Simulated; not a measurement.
## Electron–phonon coupling and T_c of Ga$_{2}$Pt (computed with an electronic-structure code)

Space group Fm-3m (No. 225), 3 atoms in the cell of the first input below: a = 4.248 Å, b = 4.248 Å, c = 4.248 Å, α = 60.00°, β = 60.00°, γ = 60.00°.

The structure is a measured one, not always of the ambient phase, relaxed without spin–orbit coupling to zero pressure (pressure 0.0 GPa with this functional, without spin–orbit coupling). Functional: PBE.

Input:

```yaml
crystal:
  lattice:
    - [0.0, 3.0034901763, 3.0034901763]
    - [3.0034901763, 0.0, 3.0034901763]
    - [3.0034901763, 3.0034901763, 0.0]
  atoms:
    - { symbol: Ga, position: [0.25, 0.25, 0.25] }
    - { symbol: Ga, position: [0.75, 0.75, 0.75] }
    - { symbol: Pt, position: [0.0, 0.0, 0.0] }
basis:
  ecutwfc: 420
  ecutrho_ratio: 4
kpoints:
  mp_grid: { grid: [10, 10, 10] }
hamiltonian:
  xc: pbe
scf:
  occupations: { method: methfessel_paxton, width: 0.2 }
output: {}
phonons:
  supercell: [2, 2, 2]
  qpath:
    path:
      - [[0.0, 0.0, 0.0], [0.5, 0.0, 0.5], [0.625, 0.25, 0.625]]
      - [[0.375, 0.375, 0.75], [0.0, 0.0, 0.0], [0.5, 0.5, 0.5], [0.5, 0.25, 0.75], [0.5, 0.0, 0.5]]
    npoints: 6
  electrical_resistivity: { mesh: [20, 20, 20], temperatures: [50, 100, 200, 300, 500] }
  superconductivity: { mesh: [20, 20, 20], eliashberg_equations: false }
```

```bash
dft run input.yaml --threads 8 --pin off --max-ram 15360MiB --backend cpu --events-out ev --progress --plain --runs-dir out
```

Time: 49 s on 8 threads of AMD EPYC 9R45 96-Core Processor (Zen 5), on a shared host, peak memory 4.7 GiB.

On the finest mesh λ = 0.6988, ω_log = 8.899 meV, N(E_F) = 0.622 states per eV, spin and cell. λ by mesh: 20×20×20 0.699, 10×10×10 0.697, 5×5×5 0.666.

Q: What T_c does McMillan's formula in the Allen–Dynes form give for μ* = 0.10?

A: T_c = (ω_log/1.2) exp[−1.04(1+λ)/(λ − μ*(1+0.62λ))] = (103.27 K/1.2) × exp(−1.7668/0.5555) = 3.58 K. By mesh, finest first, the same formula gives 3.58, 3.56, 3.25 K.

| μ* | McMillan (K) | Allen–Dynes with strong-coupling factors (K) |
| --- | --- | --- |
| 0.08 | 4.18 | 4.37 |
| 0.10 | 3.58 | 3.72 |
| 0.12 | 3.01 | 3.12 |
| 0.13 | 2.74 | 2.84 |
| 0.14 | 2.48 | 2.56 |
| 0.16 | 2.00 | 2.06 |
| 0.20 | 1.18 | 1.21 |

Caveats: no spin-orbit coupling, which matters for these elements; small supercell, couplings not converged in it; with so small a supercell and a typed μ*, T_c can miss a measured one by a factor of two or more.
